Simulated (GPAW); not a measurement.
# SmS (Fm-3m) in GPAW: a series of runs, part 2 of 2

GPAW 26.7.0. Earlier steps stand in the parts before.

## (3) Band structure, PBE, collinear spin, ferromagnetic start, spin-orbit coupling

run.py

```python
import numpy as np
from ase import Atoms
from ase.dft.bandgap import bandgap
from ase.io import write
from ase.units import GPa
from gpaw import GPAW, PW
from gpaw.spinorbit import soc_eigenstates

atoms = Atoms(['Sm', 'S'],
              cell=[[0.0, 2.94, 2.94],
                    [2.94, 0.0, 2.94],
                    [2.94, 2.94, 0.0]],
              scaled_positions=[[0.5, 0.5, 0.5],
                                [0.0, 0.0, 0.0]],
              pbc=True)
atoms.set_initial_magnetic_moments([5.0, 0.0])

calc = GPAW(mode=PW(800),
            xc='PBE',
            kpts={'size': (6, 6, 6), 'gamma': True},
            occupations={'name': 'fermi-dirac', 'width': 0.05},
            nbands=24,
            convergence={'density': 1e-05, 'energy': 1e-05},
            maxiter=150,
            txt='gpaw.txt')
atoms.calc = calc
energy = atoms.get_potential_energy()
forces = atoms.get_forces()
stress = atoms.get_stress()
calc.write('gs.gpw')
write('result.traj', atoms)
print(f'Energy: {energy:.6f} eV')
print('Forces (eV/A):')
print(forces.round(4))
print('Stress (GPa):', (stress / GPa).round(3))
print('Moments:', calc.get_magnetic_moments().round(3))
print('Fermi level:', round(calc.get_fermi_level(), 4), 'eV')
print(f'Gap: {bandgap(calc)[0]:.4f} eV, direct: {bandgap(calc, direct=True)[0]:.4f} eV')

path = atoms.cell.bandpath('GXWKGLUWLK,UX', npoints=80, eps=1e-4)
bs_calc = calc.fixed_density(kpts=path, symmetry='off', nbands=37,
                             convergence={'bands': 'CBM+6.0', 'eigenstates': 1e-6}, txt='bands.txt')
bs = bs_calc.band_structure()
bs.write('bs.json')
print(f'Gap on the path: {bandgap(bs_calc)[0]:.4f} eV')

soc = soc_eigenstates(bs_calc, theta=90, phi=0)
np.savetxt('soc_bands.dat', soc.eigenvalues(), fmt='%.4f')
mesh = soc_eigenstates('gs.gpw', theta=90, phi=0)
np.savetxt('soc_mesh.dat', mesh.eigenvalues(), fmt='%.4f')
print('Fermi level with spin-orbit coupling:', round(mesh.fermi_level, 4), 'eV')
```

Potentials or basis: GPAW PAW data sets (gpaw-data 1.2.1), pw.

Run with:

```bash
$ OMP_NUM_THREADS=1 python run.py
```

gpaw.txt:

```text
__  _  _
 | _ |_)|_||  |
 |__||  | ||/\| - 26.7.0

Input parameters:
  mode=PW(ecut=800.0),
  convergence={'density': 1e-05, 'energy': 1e-05},
  kpts=MonkhorstPack(size=(6, 6, 6), gamma=True),
  maxiter=150,
  nbands=24,
  occupations=Occupations(name='fermi-dirac', width=0.05),
  xc=XC(name='PBE')

Diagonalizing LCAO Hamiltonian
Converting LCAO to pw mode

                Sm

       S

Atoms  # Å, Bohr magnetons
|   | symbol |        x |        y |        z |    initial magnetic moments |
|---|--------|----------|----------|----------|-----------------------------|
| 0 |     Sm | 2.940000 | 2.940000 | 2.940000 | ( 0.0000,  0.0000,  5.0000) |
| 1 |      S | 0.000000 | 0.000000 | 0.000000 | ( 0.0000,  0.0000,  0.0000) |

Unit cell  # Å
| periodic |        x |        y |        z |  lengths |    angles |
|----------|----------|----------|----------|----------|-----------|
|      yes | 0.000000 | 2.940000 | 2.940000 | 4.157788 | 60.000000 |
|      yes | 2.940000 | 0.000000 | 2.940000 | 4.157788 | 60.000000 |
|      yes | 2.940000 | 2.940000 | 0.000000 | 4.157788 | 60.000000 |

Number of symmetries: 48
Symmetry operations  # r_c * U_cc + t_c -> r_c
|    | kind |            matrix            |
|----|------|------------------------------|
|  0 |  σ   |  1, 0, 0,  1, 0,-1,  1,-1, 0 |
|  1 |  C2  |  1, 0, 0,  1,-1, 0,  1, 0,-1 |
|  2 |  E   |  1, 0, 0,  0, 1, 0,  0, 0, 1 |
|  3 |  σ   |  1, 0, 0,  0, 0, 1,  0, 1, 0 |
|  4 |  C4  |  1, 0,-1,  1, 0, 0,  1,-1, 0 |
|  5 |  S6  |  1, 0,-1,  1,-1, 0,  1, 0, 0 |
|  6 |  σ   |  1, 0,-1,  0, 1,-1,  0, 0,-1 |
|  7 |  C3  |  1, 0,-1,  0, 0,-1,  0, 1,-1 |
|  8 |  S6  |  1,-1, 0,  1, 0, 0,  1, 0,-1 |
|  9 |  C4  |  1,-1, 0,  1, 0,-1,  1, 0, 0 |
| 10 |  C3  |  1,-1, 0,  0,-1, 1,  0,-1, 0 |
| 11 |  σ   |  1,-1, 0,  0,-1, 0,  0,-1, 1 |
| 12 |  σ   |  0, 1, 0,  1, 0, 0,  0, 0, 1 |
| 13 |  C4  |  0, 1, 0,  0, 1,-1, -1, 1, 0 |
| 14 |  C3  |  0, 1, 0,  0, 0, 1,  1, 0, 0 |
| 15 |  S6  |  0, 1, 0, -1, 1, 0,  0, 1,-1 |
| 16 |  C2  |  0, 1,-1,  1, 0,-1,  0, 0,-1 |
| 17 |  σ   |  0, 1,-1,  0, 1, 0, -1, 1, 0 |
| 18 |  S4  |  0, 1,-1,  0, 0,-1,  1, 0,-1 |
| 19 |  C4  |  0, 1,-1, -1, 1, 0,  0, 1, 0 |
| 20 |  C3  |  0, 0, 1,  1, 0, 0,  0, 1, 0 |
| 21 |  σ   |  0, 0, 1,  0, 1, 0,  1, 0, 0 |
[... 140 lines left out ...]
  Backstep threshold: 4.0
  History deletion threshold: 6.0
  Fourier metric: weight=20.0, sigma=0.015

occupation numbers:
  Fermi-Dirac:
    width: 0.0500  # eV

poisson solver:
  ecut: 6400.0  # eV

xc functional:
  name: PBE with 2 nearest neighbor stencil

convergence criteria:
- Maximum integral of absolute [dens]ity change: 1e-05 electrons / valence electron
- Maximum [total energy] change in last 3 cyles: 1e-05 eV / valence electron
- Maximum integral of absolute [eigenst]ate change: 4e-08 eV^2 / valence electron
maximum number of iterations: 150

SCF iterations
|iter     | |      energy | eigst |  dens |  magmom |
|---------|-|-------------|-------|-------|---------|
|iter:   1| |  -19.035412 | -0.06 |       |  +5.0078|
|iter:   2| |  -16.447396 | -1.04 | -0.57 |  +4.9441|
|iter:   3| |  -16.344812 | -2.23 | -1.06 |  +4.9855|
|iter:   4| |  -16.450914 | -1.70 | -1.10 |  +5.2326|
|iter:   5| |  -16.585601 | -2.68 | -1.08 |  +5.4923|
|iter:   6| |  -16.430060 | -2.16 | -1.17 |  +5.6593|
|iter:   7| |  -16.423767 | -2.18 | -1.50 |  +5.8794|
|iter:   8| |  -16.417973 | -3.78 | -1.73 |  +5.9253|
|iter:   9| |  -16.414220 | -3.57 | -1.96 |  +5.9544|
|iter:  10| |  -16.414304 | -5.05 | -2.68 |  +5.9527|
|iter:  11| |  -16.414419c| -5.58 | -2.95 |  +5.9509|
|iter:  12| |  -16.414428c| -7.08 | -4.01 |  +5.9508|
|iter:  13| |  -16.414426c| -7.62c| -4.56 |  +5.9506|
|iter:  14| |  -16.414426c| -8.36c| -5.30c|  +5.9506|

Converged in 14 steps
Energy contributions relative to reference atoms: (reference = -294595.389615)

Energy contributions:
  Kinetic:           1.745885
  Coulomb:          -2.964851
  Zero:              0.449576
  External:          0.000000
  Xc:              -15.593261
  Entropy:          -0.103549
  Spinorbit:         0.000000
  ----------------------------
  Free energy:     -16.466200
  Extrapolated:    -16.414426

dipole moment: (-18.831632, -18.831632, -18.831632)  # |e|*Ang

Total magnetic moment: (0.000000, 0.000000, 5.950581)

Local magnetic moments
|        x |        y |         z |
|----------|----------|-----------|
| 0.000000 | 0.000000 |  5.537291 |  # Sm   0
| 0.000000 | 0.000000 | -0.065749 |  # S    1

Fermi level: 8.634
Eigenvalues  # (at kpt = [0.000, 0.000, 0.000])
| band index |      eig [eV] | occ [0-1] |      eig [eV] | occ [0-1] |
|------------|---------------|-----------|---------------|-----------|
|          0 |       -31.350 |     1.000 |       -28.722 |     1.000 |
|        ... |               |           |               |           |
|          2 |       -10.887 |     1.000 |        -8.899 |     1.000 |
|          3 |       -10.887 |     1.000 |        -8.899 |     1.000 |
|          4 |        -4.947 |     1.000 |        -4.935 |     1.000 |
|          5 |         5.831 |     1.000 |         5.981 |     1.000 |
|          6 |         5.831 |     1.000 |         5.981 |     1.000 |
|          7 |         5.831 |     1.000 |         5.981 |     1.000 |
[... 8 lines left out ...]
|         16 |         9.591 |     0.000 |        12.538 |     0.000 |
|         17 |         9.591 |     0.000 |        12.538 |     0.000 |
|        ... |               |           |               |           |
|         23 |        21.528 |     0.000 |        22.195 |     0.000 |

No gap
No difference between direct/indirect transitions

Forces  # eV/Ang
|       x |        y |        z |
|---------|----------|----------|
| 0.00000 | -0.00000 | -0.00000 |  # Sm   0
| 0.00000 |  0.00000 |  0.00000 |  # S    1

Stress tensor  # eV/Ang^3
|        x |        y |        z |
|----------|----------|----------|
| 0.009212 | 0.000000 | 0.000000 |
| 0.000000 | 0.009212 | 0.000000 |
| 0.000000 | 0.000000 | 0.009212 |

# Writing to gs.gpw (mode='')
```

Wall time 2.5 min (1 thread of Intel Xeon at 2.60GHz (Ice Lake), shared host); peak memory 0.65 GiB.

Results:

* Free energy: -16.4662 eV
* Pressure: -1.5 GPa
* Band gap along the path: none (metal or under the smearing width)
* Net moment: 5.95 μB per cell
* Site moments: Sm +5.54; S -0.07 μB

Levels at the corners of the path, in eV from the Fermi level:
```
point  band 19  band 20  band 21  band 22  band 23  band 24  band 25  band 26
    Γ    -0.15    -0.06     0.16     0.19     0.37     0.83     0.86     0.90
    X    -0.42    -0.34    -0.28    -0.12     0.00     0.07     0.09     3.00
    W    -0.33    -0.28    -0.21     0.01     0.01     1.80     1.85     1.98
    K    -0.34    -0.27    -0.15    -0.02     0.01     0.72     0.92     3.19
    Γ    -0.15    -0.06     0.16     0.19     0.37     0.83     0.86     0.90
    L    -0.36    -0.24    -0.16    -0.05     0.02     2.61     3.02     3.19
    U    -0.34    -0.27    -0.15    -0.02     0.01     0.72     0.92     3.19
    W    -0.33    -0.28    -0.21     0.01     0.01     1.80     1.85     1.98
    L    -0.36    -0.24    -0.16    -0.05     0.02     2.61     3.02     3.19
    K    -0.34    -0.27    -0.15    -0.02     0.01     0.72     0.92     3.19
    U    -0.34    -0.27    -0.15    -0.02     0.01     0.72     0.92     3.19
    X    -0.42    -0.34    -0.28    -0.12     0.00     0.07     0.09     3.00
```

Caveat: one-centre terms of the f shell are cut off; the magnetic or orbital state may not be the lowest; spin-orbit coupling was added after a scalar SCF, so levels and gaps hold it while energy, forces, pressure and moments don't; this program's spin-orbit splittings come out too wide for heavy elements; without U or exact exchange the f levels are misplaced, which can shift volumes. The state reached can hang on the start; a lower one may exist.

## (4) Equation of state, r2SCAN+D3(BJ), collinear spin, ferromagnetic start

run.py

```python
from ase.calculators.mixing import SumCalculator
from ase.eos import EquationOfState
from ase.io import Trajectory, read
from ase.units import GPa
from dftd3.ase import DFTD3
from gpaw import GPAW, PW

atoms = read('SmS.xyz')
atoms.set_initial_magnetic_moments([5.0, 0.0])

traj = Trajectory('eos.traj', 'w')
volumes, energies = [], []
for x in [0.94, 0.96, 0.98, 1.0, 1.02, 1.04, 1.06]:
    a = atoms.copy()
    a.set_cell(atoms.cell * x**(1 / 3), scale_atoms=True)
    calc = GPAW(mode=PW(800),
                xc='MGGA_X_R2SCAN+MGGA_C_R2SCAN',
                kpts={'size': (6, 6, 6), 'gamma': True},
                occupations={'name': 'fermi-dirac', 'width': 0.05},
                nbands=24,
                convergence={'density': 1e-05, 'energy': 1e-05},
                maxiter=150,
                txt=f'eos-{x:.2f}.txt')
    a.calc = SumCalculator([calc, DFTD3(method='r2scan', damping='d3bj')])
    energies.append(a.get_potential_energy())
    volumes.append(a.get_volume())
    p = -a.get_stress()[:3].mean() / GPa
    calc.write(f'eos-{x:.2f}.gpw')
    traj.write(a)
    print(f'{x:.2f} {volumes[-1]:10.4f} A^3 {energies[-1]:14.6f} eV {p:9.3f} GPa', flush=True)

v0, e0, B = EquationOfState(volumes, energies, eos='birchmurnaghan').fit()
print(f'V0 = {v0:.4f} A^3, E0 = {e0:.6f} eV, B0 = {B / GPa:.2f} GPa')
```

SmS.xyz

```xyz
2
Lattice="0.0000000000 2.9400000000 2.9400000000 2.9400000000 0.0000000000 2.9400000000 2.9400000000 2.9400000000 0.0000000000" Properties=species:S:1:pos:R:3 pbc="T T T"
Sm     2.9400000000      2.9400000000      2.9400000000
S      0.0000000000      0.0000000000      0.0000000000
```

Run with:

```bash
$ OMP_NUM_THREADS=1 python run.py
```

Run time: 20 min. Hardware: 1 thread of Intel Xeon at 2.60GHz (Ice Lake), shared host; peak memory 4.3 GiB.

Results (log left out):

* Equilibrium volume: 24.49 Å³/atom (rough: see the caveat)
* Bulk modulus: 61 GPa (rough)

Energy against volume, from the lowest point:
```
volume (Å³/atom)  energy (meV/atom)
          23.887               2.81
          24.396               0.00
          24.904               1.23
          25.412               6.11
          25.920              14.29
          26.429              25.43
          26.937              39.17
```

Caveat: one-centre terms of the f shell are cut off; the magnetic or orbital state may not be the lowest; the PAW data sets were made with another functional, which shifts forces and pressure a little; spin-orbit coupling is left out, which moves the levels of the heavy elements; without U or exact exchange the f levels are misplaced, which can shift volumes.

## (5) Summary

```tsv
task	level	potentials or basis	spin	cutoff (eV)	band path	band points	spin axis theta (degrees)	spin axis phi (degrees)	soc after scf	grid spacing	moment (μB)
band structure	PBE	GPAW PAW data sets (gpaw-data 1.2.1), fd	collinear, ferromagnetic start	-	GXWKGLUWLK,UX	80	-	-	-	0.16 Å	5.95
band structure	PBE	GPAW PAW data sets (gpaw-data 1.2.1), pw	collinear, ferromagnetic start, SOC	800	GXWKGLUWLK,UX	80	90	0	second variation	-	5.95
equation of state	r2SCAN+D3(BJ)	GPAW PAW data sets (gpaw-data 1.2.1), pw	collinear, ferromagnetic start	800	-	-	-	-	-	-	-
```

Alike in all rows: cell as given; k mesh 6 × 6 × 6; smearing fermi-dirac 0.05 eV.

Caveats: one-centre terms of the f shell are cut off; the magnetic or orbital state may not be the lowest; without U or exact exchange the f levels are misplaced, which can shift volumes; spin-orbit coupling is left out, which moves the levels of the heavy elements (some runs); the real-space grid adds noise to forces (some runs); this data set isn't filtered on real-space grids, so forces and energies are noisy (some runs); spin-orbit coupling was added after a scalar SCF, so levels and gaps hold it while energy, forces, pressure and moments don't (some runs).

Absolute energies hang on the potentials; compare differences alone.
